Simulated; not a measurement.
NaAsF6 (R-3) from a database structure, relaxed with r2SCAN. The symmetry is R-3 (No. 148, trigonal); conventional cell a = 5.154 Å, c = 14.151 Å, 13.56 Å³ an atom. Around Na lie 6 F at 2.29 Å; around As lie 6 F at 1.74 Å; around F lie 1 As at 1.74 Å and 1 Na at 2.29 Å.

```cif
data_structure
_symmetry_space_group_name_H-M 'R-3:H'
_symmetry_Int_Tables_number 148
_cell_length_a 5.1541
_cell_length_b 5.1541
_cell_length_c 14.1510
_cell_angle_alpha 90.000
_cell_angle_beta 90.000
_cell_angle_gamma 120.000
_cell_volume 325.55
loop_
_atom_site_label
_atom_site_type_symbol
_atom_site_symmetry_multiplicity
_atom_site_Wyckoff_symbol
_atom_site_fract_x
_atom_site_fract_y
_atom_site_fract_z
_atom_site_occupancy
Na1 Na 3 b 0.33333 0.66667 0.16667 1
As1 As 3 a 0.00000 0.00000 0.00000 1
F1 F 18 f 0.94715 0.60284 0.26225 1
```

The questions ask for values computed with a plane-wave code on this geometry. Non-magnetic throughout; all numbers are computed.

**Question.** What gap does PBE give, and where are the band edges?

**Answer.** PBE gives an indirect gap of 5.81 eV, from F to Γ; the least direct gap is 5.88 eV at Γ.

**Question.** Estimate the gap with PBE+SOC on 6×6×6.

**Answer.** PBE+SOC gives an indirect gap of 5.81 eV, from F to Γ; the least direct gap is 5.86 eV at Γ. The gap differs by 0.00 eV from PBE's.

**Question.** What does HSE06 give for the gap (4×4×4 mesh)?

**Answer.** With HSE06 the valence top lies at F and the conduction bottom at Γ, 8.29 eV higher; the smallest vertical gap, at Γ, is 8.35 eV. The gap differs by +2.47 eV from PBE's.

**Question.** How does the gap change from PBE to PBE0 (4×4×4)?

**Answer.** PBE0 gives an indirect gap of 9.07 eV, from F to Γ; the least direct gap is 9.14 eV at Γ. The gap differs by +3.25 eV from PBE's.

**Question.** Roughly how does the cost of the HSE06 run (4×4×4) compare with r2SCAN's (6×6×6)?

**Answer.** About 12 times as much (6 core-minutes against 29 core-seconds, on 4 threads of Arm Neoverse V1 (shared host)).

**Question.** What do these levels agree on?

**Answer.** r2SCAN covers 35 % of the step from PBE to HSE06, while HSE06 needs about 12 times r2SCAN's rough cost (on a coarser mesh). Spin-orbit coupling moves PBE's least or direct gap by up to 0.011 eV, so it can be left out where a tenth of an eV counts. Among these functionals the gap stays indirect.

Only the levels marked +SOC include spin-orbit coupling.
